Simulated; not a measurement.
SiO₂: random displacements

All numbers below come from an electronic-structure code, DFT PBE, scalar-relativistic, plane waves, PAW. Cutoff 420 eV, Γ-centred 6×6×4 k-points, Gaussian smearing of 0.05 eV. No spin polarisation. Energies are free energies at this smearing, counted from the undisturbed cell; pressure is positive in compression.

The undisturbed cell (relaxed at this level; this form isn't the usual structure):

```yaml
crystal:
  lattice:
    - [5.10538, 0.00000, 0.00000]
    - [-2.55269, 4.42139, 0.00000]
    - [0.00000, 0.00000, 5.58505]
  atoms:
    - { symbol: Si, position: [0.00000, 0.50000, 0.33333] }
    - { symbol: Si, position: [0.50000, 0.50000, 0.66667] }
    - { symbol: Si, position: [0.50000, 0.00000, 0.00000] }
    - { symbol: O, position: [0.58396, 0.79198, 0.83333] }
    - { symbol: O, position: [0.79198, 0.58396, 0.50000] }
    - { symbol: O, position: [0.79198, 0.20802, 0.16667] }
    - { symbol: O, position: [0.41604, 0.20802, 0.83333] }
    - { symbol: O, position: [0.20802, 0.41604, 0.50000] }
    - { symbol: O, position: [0.20802, 0.79198, 0.16667] }
```

The atoms are displaced (Å, in the unstrained cell):

```tsv
atom	ux	uy	uz
Si1	-0.136	0.499	-0.088
Si2	-0.478	0.067	-0.236
Si3	0.077	0.074	0.009
O4	-0.022	0.185	0.261
O5	-0.405	0.155	0.122
O6	0.080	-0.309	-0.119
O7	0.365	-0.145	0.306
O8	0.297	0.013	-0.230
O9	0.223	-0.539	-0.025
```

Strain (Voigt, engineering shear): (-0.0400, 0.0020, 0.0325, 0.1362, -0.0832, 0.0008).

Question: What are the energy change, the stress and the forces?

Answer: ΔE = 5508.2 meV/atom; stress (xx, yy, zz, yz, xz, xy; compression positive) (119.32, 75.06, 169.36, -19.60, 42.13, -11.49) GPa; gap on the mesh 0.31 eV.
| atom | Fx (eV/Å) | Fy | Fz |
| --- | --- | --- | --- |
| Si1 | -38.27 | -15.86 | 49.13 |
| Si2 | 24.33 | 23.55 | 53.45 |
| Si3 | 38.38 | -58.19 | 42.00 |
| O4 | 7.11 | -10.85 | -9.38 |
| O5 | 11.36 | 3.07 | -3.99 |
| O6 | 12.79 | 8.80 | 15.59 |
| O7 | -60.36 | 59.64 | -52.78 |
| O8 | -28.51 | -25.93 | -44.67 |
| O9 | 33.16 | 15.77 | -49.35 |

Cost: 1 run of about 0.87 core-minutes, on Arm Neoverse V1 (shared hosts).